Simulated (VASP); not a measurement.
# CsBr (Pm-3m) in VASP: a series of runs

One crystal, CsBr, is run at these levels: PBE; tasks: single point.

Everything below comes from runs of VASP 6.6.1. Logs are shortened: lines on timing, memory, paths and dates and some standing lists are left out, and cuts for length are marked.

### 1 Starting point

The structure is cubic, space group Pm-3m (No. 221). Conventional cell: a = 4.326 Å, b = 4.326 Å, c = 4.326 Å, α = 90.00°, β = 90.00°, γ = 90.00°. Cs (site symmetry m-3m) has 8 Br at 3.75 Å as nearest neighbours. Br (site symmetry m-3m) is surrounded by 8 Cs at 3.75 Å.

The cell comes from a database or a generator and needn't be the stable form of this composition.

### 2 Single point, PBE

INCAR reads:

```
SYSTEM = CsBr
PREC     = Accurate       ! precision mode
ENCUT    = 500            ! plane-wave cutoff, eV
EDIFF    = 1E-6           ! SCF threshold, eV
ISMEAR   = 0              ! smearing method
SIGMA    = 0.05           ! smearing width, eV
LREAL    = .FALSE.        ! projectors in reciprocal space
LASPH    = .TRUE.         ! aspherical terms in the spheres
NELM     = 100            ! most SCF steps
ALGO     = Normal         ! electronic algorithm
ISIF     = 2              ! what is computed and relaxed
LWAVE    = .FALSE.        ! write WAVECAR
LCHARG   = .FALSE.        ! write CHGCAR
GGA      = PE             ! functional
ADDGRID  = .FALSE.
```

KPOINTS reads:

```
regular mesh
0
G
  4 4 4
  0 0 0
```

POSCAR reads:

```
CsBr
1.0
    4.3256222200      0.0000000000      0.0000000000
    0.0000000000      4.3256222200      0.0000000000
    0.0000000000      0.0000000000      4.3256222200
Cs Br
1 1
Direct
    0.0000000000      0.0000000000      0.0000000000
    0.5000000000      0.5000000000      0.5000000000
```

Potentials or basis: VASP PAW PBE potentials, release 64 (Cs_sv, Br).

Command:

```sh
$ cat potpaw_PBE.64/Cs_sv/POTCAR potpaw_PBE.64/Br/POTCAR > POTCAR
$ mpirun -np 1 vasp_std > vasp.out
```

OUTCAR:

```text
SYSTEM = CsBr
   PREC = Accurate
   ENCUT = 500
   EDIFF = 1E-6
   ISMEAR = 0
   LREAL = .FALSE.
   LASPH = .TRUE.
   NELM = 100
   ISIF = 2
   GGA = PE

 Found     10 irreducible k-points:

 Following reciprocal coordinates:
            Coordinates               Weight
  0.000000  0.000000  0.000000      1.000000
  0.250000  0.000000  0.000000      6.000000
  0.500000  0.000000  0.000000      3.000000
  0.250000  0.250000  0.000000     12.000000
  0.500000  0.250000  0.000000     12.000000
  0.500000  0.500000  0.000000      3.000000
   k-points           NKPTS =     10   k-points in BZ     NKDIM =     10   number of bands    NBANDS=     12
   number of dos      NEDOS =    301   number of ions     NIONS =      2
   total plane-waves  NPLWV =  32768
   dimension x,y,z NGX =    32 NGY =   32 NGZ =   32
   dimension x,y,z NGXF=    64 NGYF=   64 NGZF=   64
   ions per type =               1   1
   NGX,Y,Z   is equivalent  to a cutoff of  12.30, 12.30, 12.30 a.u.
   NGXF,Y,Z  is equivalent  to a cutoff of  24.60, 24.60, 24.60 a.u.
 SYSTEM =  CsBr
   PREC   = accura    normal or accurate (medium, high low for compatibility)
   ISTART =      0    job   : 0-new  1-cont  2-samecut
   ICHARG =      2    charge: 1-file 2-atom 10-const
   ISPIN  =      1    spin polarized calculation?
   LNONCOLLINEAR =      F non collinear calculations
   LSORBIT =      F    spin-orbit coupling
   LASPH  =      T    aspherical Exc in radial PAW
   ENCUT  =  500.0 eV  36.75 Ry    6.06 a.u.   7.89  7.89  7.89*2*pi/ulx,y,z
   NELM   =    100;   NELMIN=  2; NELMDL= -5     # of ELM steps
   EDIFF  = 0.1E-05   stopping-criterion for ELM
   LREAL  =      F    real-space projection
   EDIFFG = 0.1E-04   stopping-criterion for IOM
   NSW    =      0    number of steps for IOM
   IBRION =     -1    ionic relax: 0-MD 1-quasi-New 2-CG
   NFREE  =      0    steps in history (QN), initial steepest desc. (CG)
   ISIF   =      2    stress and relaxation
   ISYM   =      2    0-nonsym 1-usesym 2-fastsym
   POTIM  = 0.5000    time-step for ionic-motion
   TEBEG  =    0.0;   TEEND  =   0.0 temperature during run
   PSTRESS=    0.0 pullay stress
   NELECT =      16.0000    total number of electrons
   NUPDOWN=      -1.0000    fix difference up-down
   EMIN   =  10.00;   EMAX   =-10.00  energy-range for DOS
   EFERMI =   0.00;   METHOD = LEGACY
   ISMEAR =     0;   SIGMA  =   0.05  broadening in eV -4-tet -1-fermi 0-gaus
   EFERMI_NEDOS =   21; number of points for ismear=-14 and -15
   IALGO  =     38    algorithm
   IMIX   =      4    mixing-type and parameters
     AMIX     =   0.40;   BMIX     =  1.00
     AMIX_MAG =   1.60;   BMIX_MAG =  1.00
  volume/ion in A,a.u.               =      40.47       273.09
  Fermi-wavevector in a.u.,A,eV,Ry     =   0.953673  1.802181 12.374397  0.909493
  Thomas-Fermi vector in A             =   2.082350
   LORBIT       =      0    0 simple, 1 ext, 2 COOP (PROOUT), +10 PAW based schemes
   GGA     = PE    functional components
   LHFCALC =     F    Hartree Fock is set to
   AEXX    =    0.0000 exact exchange contribution
   IVDW    =     0    specifies the selected vdW correction
   LEPSILON=     F    determine dielectric tensor
   LRPA    =     F    only Hartree local field effects (RPA)
 non-spin polarized calculation
 Gauss-broadening in eV      SIGMA  =   0.05
  energy-cutoff  :      500.00
  volume of cell :       80.94
 maximum number of plane-waves:      2103
 NGX is ok and might be reduce to    32
   NGX = 15   NGY = 15   NGZ = 15

 number of electron      16.0000002 magnetization

 Free energy of the ion-electron system (eV)
  ---------------------------------------------------
  ext. energy  EPLUGINS =         0.00000000
  ---------------------------------------------------
  free energy    TOTEN  =        -6.01559202 eV

  energy without entropy =       -6.01559202  energy(sigma->0) =       -6.01559202

 E-fermi :  -0.1979     XC(G=0):  -7.9518

 val. band max:       -0.4279336213   @ k =   0.5000   0.5000   0.0000
 cond. band min:       3.9795356931   @ k =   0.0000   0.0000   0.0000
 fundamental gap:      4.4074693144
 Fermi energy:        -0.1978943644

 k-point     1 :       0.0000    0.0000    0.0000
  band No.  band energies     occupation
      1     -20.2510      2.00000
      2     -12.7650      2.00000
      3      -6.8552      2.00000
      4      -6.8552      2.00000
      5      -6.8552      2.00000
      6      -0.4377      2.00000
      7      -0.4377      2.00000
      8      -0.4377      2.00000
      9       3.9795      0.00000
     10       4.5077      0.00000
     11       4.5077      0.00000
     12       8.6018      0.00000

 k-point     2 :       0.2500    0.0000    0.0000
  band No.  band energies     occupation
      1     -20.2272      2.00000
      2     -12.7698      2.00000
      3      -7.0480      2.00000
      4      -6.8081      2.00000
      5      -6.8081      2.00000
      6      -1.1567      2.00000
      7      -0.5305      2.00000
      8      -0.5305      2.00000
      9       4.8845      0.00000
     10       5.2483      0.00000
     11       5.7134      0.00000
     12       8.3676      0.00000

 k-point     3 :       0.5000    0.0000    0.0000
  band No.  band energies     occupation
      1     -20.2033      2.00000
      2     -12.7766      2.00000
      3      -7.2187      2.00000
      4      -6.7595      2.00000
      5      -6.7595      2.00000
      6      -1.7025      2.00000
      7      -0.6274      2.00000
      8      -0.6274      2.00000
      9       5.4847      0.00000
     10       6.7401      0.00000
     11       7.1818      0.00000
     12       7.8970      0.00000

 k-point     4 :       0.2500    0.2500    0.0000
  band No.  band energies     occupation
      1     -20.2052      2.00000
      2     -12.7463      2.00000
      3      -7.1382      2.00000
      4      -7.0029      2.00000
      5      -6.7693      2.00000
      6      -1.1807      2.00000
      7      -0.7714      2.00000
      8      -0.5287      2.00000
      9       5.2918      0.00000
     10       5.6341      0.00000
     11       6.4968      0.00000
     12       7.4965      0.00000

 k-point     5 :       0.5000    0.2500    0.0000
  band No.  band energies     occupation
      1     -20.1828      2.00000
      2     -12.7234      2.00000
      3      -7.3060      2.00000
      4      -7.0992      2.00000
      5      -6.7297      2.00000
      6      -1.3417      2.00000
      7      -0.8372      2.00000
      8      -0.5311      2.00000
      9       5.3843      0.00000
     10       5.8194      0.00000
     11       7.3917      0.00000
     12       7.4380      0.00000

 k-point     6 :       0.5000    0.5000    0.0000
  band No.  band energies     occupation
      1     -20.1621      2.00000
      2     -12.6682      2.00000
      3      -7.3987      2.00000
      4      -7.3987      2.00000
      5      -6.6994      2.00000
      6      -1.0000      2.00000
      7      -1.0000      2.00000
      8      -0.4279      2.00000
      9       4.8152      0.00000
     10       5.0493      0.00000
     11       6.7709      0.00000
     12       6.7709      0.00000

 [... further k-points ...]

------------------------ aborting loop because EDIFF is reached ----------------------------------------

  FORCE on cell =-STRESS in cart. coord.  units (eV):
  Direction    XX          YY          ZZ          XY          YZ          ZX
  --------------------------------------------------------------------------------------
  -------------------------------------------------------------------------------------
  Total        0.3295185      0.3295185      0.3295185      0.0000000      0.0000000     -0.0000000
  in kB        6.5229592      6.5229592      6.5229592      0.0000000      0.0000000     -0.0000000
  external PRESSURE =       6.5229592 kB  Pullay stress =       0.0000000 kB

 VOLUME and BASIS-vectors are now :
 -----------------------------------------------------------------------------
  energy-cutoff  :      500.00
  volume of cell :       80.94
      direct lattice vectors                 reciprocal lattice vectors
     4.325622220  0.000000000  0.000000000     0.231180614  0.000000000  0.000000000
     0.000000000  4.325622220  0.000000000     0.000000000  0.231180614  0.000000000
     0.000000000  0.000000000  4.325622220     0.000000000  0.000000000  0.231180614

 POSITION                                       TOTAL-FORCE (eV/Angst)
 -----------------------------------------------------------------------------------
      0.00000      0.00000      0.00000         0.000000      0.000000      0.000000
      2.16281      2.16281      2.16281         0.000000      0.000000      0.000000
 -----------------------------------------------------------------------------------
    total drift:                                0.000000      0.000000     -0.000000

  FREE ENERGIE OF THE ION-ELECTRON SYSTEM (eV)
  ---------------------------------------------------
  free  energy   TOTEN  =        -6.0155920247 eV

  energy  without entropy=       -6.0155920247  energy(sigma->0) =       -6.01559202
```

Wall time 8.5 s (1 thread of AMD EPYC 7R13 (Zen 3), shared host); peak memory 0.14 GiB.

The run converged, but some of its settings lie outside the range that counts as converged, so its numbers aren't taken as properties of the crystal.

What came out:

| Quantity | Value |
| --- | --- |
| Free energy | -6.0156 eV |
| Pressure | 0.7 GPa |
| Band gap on the k mesh | 4.41 eV, indirect (least direct gap 4.42 eV) |

Caveat: spin-orbit coupling is left out, which moves the levels of the heavy elements.

### 3 Single point, PBE

Edit INCAR of step 2 so:

```diff
@@ -2,3 +2,3 @@
 PREC     = Accurate       ! precision mode
-ENCUT    = 500            ! plane-wave cutoff, eV
+ENCUT    = 350            ! plane-wave cutoff, eV
 EDIFF    = 1E-6           ! SCF threshold, eV
```

KPOINTS reads:

```
regular mesh
0
G
  5 5 5
  0 0 0
```

POSCAR is that of step 2.

Potentials or basis: VASP PAW PBE potentials, release 64 (Cs_sv, Br).

Command:

```sh
$ cat potpaw_PBE.64/Cs_sv/POTCAR potpaw_PBE.64/Br/POTCAR > POTCAR
$ mpirun -np 1 vasp_std > vasp.out
```

Wall time 6.1 s (1 thread of AMD EPYC 7R13 (Zen 3), shared host); peak memory 0.12 GiB.

The run converged, but some of its settings lie outside the range that counts as converged, so its numbers aren't taken as properties of the crystal.

Results:

```
Free energy            : -6.0161 eV
Pressure               : 0.6 GPa
Band gap on the k mesh : 4.42 eV, direct
```

Caveat: spin-orbit coupling is left out, which moves the levels of the heavy elements.

### 4 Single point, PBE

Edit INCAR of step 3 so:

```diff
@@ -2,3 +2,3 @@
 PREC     = Accurate       ! precision mode
-ENCUT    = 350            ! plane-wave cutoff, eV
+ENCUT    = 600            ! plane-wave cutoff, eV
 EDIFF    = 1E-6           ! SCF threshold, eV
```

KPOINTS reads:

```
regular mesh
0
G
  4 4 4
  0 0 0
```

POSCAR is that of step 3.

Command:

```sh
$ cat potpaw_PBE.64/Cs_sv/POTCAR potpaw_PBE.64/Br/POTCAR > POTCAR
$ mpirun -np 1 vasp_std > vasp.out
```

It took 12 s on 1 thread of AMD EPYC 7R13 (Zen 3), shared host; peak memory 0.17 GiB.

These settings aren't checked as converged: the numbers below hold their error.

Results:

- Free energy: -6.0155 eV
- Pressure: 0.7 GPa
- Band gap on the k mesh: 4.41 eV, indirect (least direct gap 4.42 eV)

Caveat: spin-orbit coupling is left out, which moves the levels of the heavy elements.

### 5 The reference run

An earlier run on the cell as given: functional PBE; potentials or basis VASP PAW PBE potentials, release 64 (Cs_sv, Br); cutoff 520 eV; k mesh 6 × 6 × 6; occupations fermi-dirac, width 0.05 eV; no spin polarisation.

* Pressure: 0.6 GPa
* Band gap on the k mesh: 4.41 eV, indirect (least direct gap 4.42 eV)
